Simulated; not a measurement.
**K3LuSi2O7: field gradients at two levels of theory**

Cell: a Materials Project structure (computed, not necessarily an observed phase), atoms as given.

Space group P6_3/mmc (No. 194); a = 5.7652, c = 14.0642 Å, γ = 120.00°.

```
site  Wyckoff  site symmetry       x       y       z
  K1       4f            3m.  0.3333  0.6667  0.4084
  K5       2b           -6m2  0.0000  0.0000  0.2500
  Lu       2a           -3m.  0.0000  0.0000  0.5000
  Si       4f            3m.  0.3333  0.6667  0.8687
 O13      12k            .m.  0.3549  0.1775  0.0948
 O23       2d           -6m2  0.3333  0.6667  0.7500
```

One atom of each set is listed.

First run. The numbers come from a DFT calculation (PBE, plane waves and PAW, scalar-relativistic, 420 eV cutoff, Γ-centred 5×5×2 k-points, Fermi–Dirac smearing 0.02 eV).

```tsv
site	V_zz (10²¹ V/m²)	η
K1	3.92	0.00
K5	-3.68	0.00
Lu	-2.37	0.00
Si	2.52	0.00
O13	5.12	0.06
O23	9.46	0.00
```

Second run. The same atoms and settings, except that the functional is r2SCAN and the cutoff is 500 eV.

Task: What does the second run give?

Result: 

```tsv
site	V_zz	η	change of V_zz
K1	4.06	0.00	+0.14
K5	-3.91	0.00	-0.23
Lu	-2.65	0.00	-0.28
Si	2.55	0.00	+0.03
O13	5.02	0.06	-0.10
O23	9.32	0.00	-0.14
```

The largest change of V_zz is on Lu, from -2.37 to -2.65. In per cent, |V_zz| changes by +4 to +6 on K, +12 on Lu, +1 on Si, -2 to -1 on O (all sites that start above 0.5).

Without spin–orbit coupling the gradients at and beside Lu can be off by some per cent, at some sites by more.
For the second run: The largest force is 0.6 eV/Å, so the atoms aren't at the calculated equilibrium and relaxing them would move these values.

Of two timed runs behind this (inputs of 26 atoms), the shorter took 47 s of wall time and the longer 93 s, on one thread of Arm Neoverse V2. Launch command: `dft run input.yaml --threads 1 --pin off --max-ram 2560MiB --backend cpu --events-out ev --progress --plain --runs-dir out`. The hosts were shared, so the times are rough. The program was a development build.
